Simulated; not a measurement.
## Barrier of one jump, H in AlP

Computed with an electronic-structure code, DFT PBEsol, scalar-relativistic, plane waves, PAW. (420 eV cutoff, 2×2×2 k-mesh, Gaussian smearing of 0.02 eV, no spin polarisation)

Host crystal, relaxed:

```
CELL_PARAMETERS angstrom
3.86169 0.00000 0.00000
-1.93084 3.34432 0.00000
0.00000 0.00000 6.33963
ATOMIC_POSITIONS crystal
Al 0.33333 0.66667 0.00009
Al 0.66667 0.33333 0.50009
P 0.33333 0.66667 0.37491
P 0.66667 0.33333 0.87491
```

In a supercell of 32 host sites with charge -1, interstitial H hops to an equivalent place, moving 3.18 Å between the relaxed ends. Climbing-image nudged elastic band at fixed cell with images 0 (start) to 6 (end), the path measured over all atoms, converged to 0.05 eV/Å; the order of the saddle wasn't checked, and the small cell leaves errors of about a tenth of an eV. Zero-point motion and tunnelling, which matter for H, are left out.

Supercell rows in host cell vectors: 0 -2 0; -2 0 0; 0 0 -2. H was set at (0.000, 0.000, 0.179) of the host cell.

At the relaxed start H has 2 Al at 1.89 Å.

(1) How high is the barrier, and where does the atom pass?

Results:

(1) 1.21 eV at image 3, where H has 1 Al at 1.86 Å, 1 P at 2.31 Å, 2 P at 2.35 Å, 1 Al at 2.46 Å, 1 Al at 2.47 Å, 2 Al at 3.13 Å.

Cost: 1 run of about 43 core-minutes, on Arm Neoverse V1 (shared hosts).